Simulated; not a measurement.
The system is EuFe2As2.

```
CELL_PARAMETERS angstrom
-1.95310 1.95310 6.06235
1.95310 -1.95310 6.06235
1.95310 1.95310 -6.06235
ATOMIC_POSITIONS crystal
Eu 0.00000 0.00000 0.00000
As 0.63750 0.63750 0.00000
As 0.36250 0.36250 0.00000
Fe 0.75000 0.25000 0.50000
Fe 0.25000 0.75000 0.50000
```

Base run:

* Program: an electronic-structure code
* Functional: RPBE
* Potentials or basis: built-in PAW
* Cutoff: 420 eV (not typed: the program's choice for these potentials)
* k mesh: 10 × 10 × 10
* Occupations: fermi-dirac, width 0.05 eV
* Spin: collinear spin, ferromagnetic start
* Starting moments: [7.0, 0.0, 0.0, 3.0, 3.0] μB

Its results: band gap on the k mesh none (metal or under the smearing width); pressure 2.1 GPa; net moment 11.15 μB per cell; site moments Eu +6.78; As -0.06; Fe +2.08 μB; largest force 0.776 eV/Å.

Problem. The run is repeated on the same cell with these changes: functional from RPBE to PBE; occupations from fermi-dirac, width 0.05 eV to gaussian, width 0.012 eV. What comes out?

Solution. Band gap on the k mesh none (metal or under the smearing width); pressure -5.9 GPa; net moment 8.51 μB per cell; site moments Eu +6.78; As -0.06; Fe +0.79 μB; largest force 0.627 eV/Å.

Caveats: spin-orbit coupling is left out, which moves the levels of the heavy elements; without U or exact exchange the f levels are misplaced, which can close gaps and shift moments and volumes; only a ferromagnetic start was run, and an antiferromagnetic order may lie lower in energy; the PAW data sets come from PBE, with cores solved anew for the run's functional, which leaves a small shift of forces and pressure (some runs).

Wall times with 5 atoms in the input: PBE single point, 65 s on 2 threads of AMD EPYC 9R45 (Zen 5); RPBE band structure, 97 s on 2 threads of Intel Xeon Platinum 8375C (Ice Lake). Launch command: `dft run input.yaml --threads 2 --pin off --max-ram 5632MiB --backend cpu --events-out ev --progress --plain --runs-dir out`. This isn't a like-for-like benchmark. The hosts were shared with other jobs. The program was a development build.
